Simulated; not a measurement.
**Calculated 139La NMR of the central transition for LaH₄S₂NO₈**

Cell: a computed structure from the Materials Project (it need not be an observed phase), taken as it stands.

```
La H S N O
1.0
     7.17010    0.00000    0.00000
     0.00000    5.54971    0.00000
    -1.39068    0.00000    9.25137
La H S N O
2 8 4 2 16
Direct
  0.80215 0.25000 0.72390
  0.19784 0.75000 0.27610
  0.83003 0.25000 0.19741
  0.62375 0.39963 0.14654
  0.16997 0.75000 0.80259
  0.34270 0.75000 0.69585
  0.37625 0.60037 0.85346
  0.37625 0.89963 0.85346
  0.62375 0.10037 0.14654
  0.65730 0.25000 0.30415
  0.27612 0.25000 0.56592
  0.18871 0.25000 0.07317
  0.81129 0.75000 0.92683
  0.72388 0.75000 0.43408
  0.31538 0.75000 0.80064
  0.68462 0.25000 0.19936
  0.93439 0.75000 0.06754
  0.90017 0.75000 0.36846
  0.44048 0.25000 0.68371
  0.71818 0.52939 0.52332
  0.31011 0.02959 0.08752
  0.09983 0.25000 0.63154
  0.28182 0.47061 0.47668
  0.07746 0.25000 0.19754
  0.68990 0.52959 0.91248
  0.71818 0.97061 0.52332
  0.06561 0.25000 0.93246
  0.55952 0.75000 0.31629
  0.28182 0.02939 0.47668
  0.68990 0.97041 0.91248
  0.92254 0.75000 0.80246
  0.31011 0.47041 0.08752
```

Atoms are numbered from 1 in the order listed; like atoms form one site, named after its first atom.

Method: Kohn–Sham DFT, PBE, plane waves and PAW, scalar-relativistic, 420 eV cutoff, Γ-centred 3×4×3 k-points, Fermi–Dirac smearing 0.02 eV.

139La has I = 7/2 and Q = 206.0 mb (Pyykkö 2018); at 35.2 T its Larmor frequency is ν₀ = 213.4 MHz (from the bare nuclear moment; shielding lowers the observed one by a per cent or two). Only the quadrupole interaction is simulated: positions count from each site's isotropic chemical shift, and shift anisotropy, dipolar and J coupling are left out.

(1) Give C_Q, η, the quadrupolar product P_Q = |C_Q|(1 + η²/3)^½, the second-order isotropic shift and the breadth of the pattern (static powder) for each La site.

Results:

(1) 

| site | first shell | C_Q (MHz) | η | P_Q (MHz) | δ_QIS (ppm) | breadth (kHz) |
| --- | --- | --- | --- | --- | --- | --- |
| La | 9 O at 2.42–2.97 Å | 52.0 | 0.68 | 55.9 | -175 | 273 |

δ_QIS = −(ν_Q²/30ν₀²)[I(I+1) − 3/4](1 + η²/3) × 10⁶ ppm with ν_Q = 3|C_Q|/[2I(2I−1)]; it falls as 1/B₀² in ppm, and the breadth as 1/B₀ in kHz.

The largest force is 0.3 eV/Å, so the atoms aren't at the calculated equilibrium and relaxing them would move these values. Without spin–orbit coupling (the program notes it for La) the gradients can shift by some per cent, and by up to a factor of two, as the program warns.

The run took 92 s of wall time (92 s of CPU time) and 0.92 GiB at its peak, on 1 thread of Arm Neoverse V1 (aarch64; 8 cores open to the job, memory cap 2.5 GiB, no GPU), a shared host with a load of 0.7 a core.
